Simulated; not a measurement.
# Bi under changes of volume

One of the cells (34.026 Å³/atom); the others are scaled copies at fixed shape and fractional positions:

```
Bi
1.0
     3.48860   -3.13258    0.00000
     3.48860    3.13258    0.00000
    -1.26023    0.00000    3.11355
Bi
2
Cartesian
  4.1738 0.0000 2.6695
  1.5432 0.0000 0.4440
```

This isn't the form of Bi at room conditions, which is rhombohedral.

```yaml
Program: an electronic-structure code
Functional: r2SCAN
Potentials_or_basis: all-electron LAPW, scalar-relativistic
Cutoff: 190 eV (chosen from the basis error)
Basis_error_allowed: 0.001 eV/atom
k_mesh: 6 × 6 × 9
Occupations: fermi-dirac, width 0.05 eV
Spin: no spin polarisation
```

```tsv
volume (Å³/atom)	energy over the lowest point (meV/atom)	pressure (GPa)	largest force (eV/Å)
31.984	11.83	2.7	0.053
32.665	3.29	1.4	0.086
33.345	0.00	0.2	0.118
34.026	?	?	?
34.706	6.84	-1.7	0.175
35.387	16.02	-2.6	0.201
36.067	28.51	-3.3	0.225
```

Q: What does the run at 34.026 Å³/atom give?

A: Energy over the lowest point 1.33 meV/atom; pressure -0.8 GPa; largest force 0.147 eV/Å.

Worked out: A Birch-Murnaghan fit of order 3 (a polynomial in V^(-2/3)) to the other rows has its minimum at 33.48 Å³/atom with B0 = V·E''(V) = 53 GPa and B' = 4.7 at fixed shape and positions, which overstates the stiffness. It gives 1.34 meV/atom at 34.026 Å³/atom, against the run's 1.33, and -dE/dV = -0.8 GPa, against -0.8.

Energies are extrapolated to zero smearing.

Timing: 7 timed runs behind this (r2SCAN single point; inputs of 2 atoms) needed 47 to 48 s of wall time each (median 47 s), on one thread of Arm Neoverse V1. Launch command: `dft run input.yaml --threads 1 --pin off --max-ram 3072MiB --backend cpu --events-out ev --progress --plain --runs-dir out`. The hosts were shared with other jobs. The program was a development build.
